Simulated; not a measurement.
**B6P: excitons and shallow donors from band masses and screening**

Computed with DFT PBEsol, scalar-relativistic, plane waves, PAW.

Settings: cutoff 420 eV, Γ-centred mesh 6×6×6 on the computed 14-atom cell, Gaussian smearing of 0.02 eV; no spin polarisation.

Relaxed cell: R-3m, a = 5.970 Å, b = 5.970 Å, c = 11.789 Å, α = 90.00°, β = 90.00°, γ = 120.00°, 14 atoms in the primitive cell. Whether it is the stable form of this composition wasn't checked.

The calculation gives a Kohn–Sham gap of 2.39 eV, an electron mass of 0.373 mₑ and a hole mass of 0.71 mₑ (harmonic means over x, y, z and over the bands degenerate at each edge), and ε∞ = 8.19 (independent particles, mean of the diagonal). Masses and screening differ among the axes, which the isotropic model averages.

Problem. Estimate the binding energy and radius of a Wannier–Mott exciton and of a shallow donor, and say whether the hydrogenic model can hold.

Solution. The reduced mass is μ = mₙmₕ/(mₙ + mₕ) = 0.245 mₑ, with mₙ and mₕ the band masses. With E_b = 13.606 eV × μ/ε² and a = 0.529 Å × ε/μ (μ in mₑ) the exciton has E_b = 50 meV and a = 17.7 Å. For a donor μ is the electron mass: 76 meV and 11.6 Å. The exciton's radius is 3 times the shortest lattice vector (5.23 Å), so the continuum picture is reasonable. In a polar crystal the ions screen too, so a state bound more weakly than an optical phonon feels the larger static constant, which lowers the energy and widens the orbit. The other way, the small Kohn–Sham gap and the missing local fields make ε∞ too large and the masses tend to be too light, which underbinds. The edges lie at different points of the zone, so the exciton is indirect.

Cost: 4 runs of about 4.5 core-minutes in all, on Oxide Virtual Turin-like Processor (Zen 5) (shared hosts).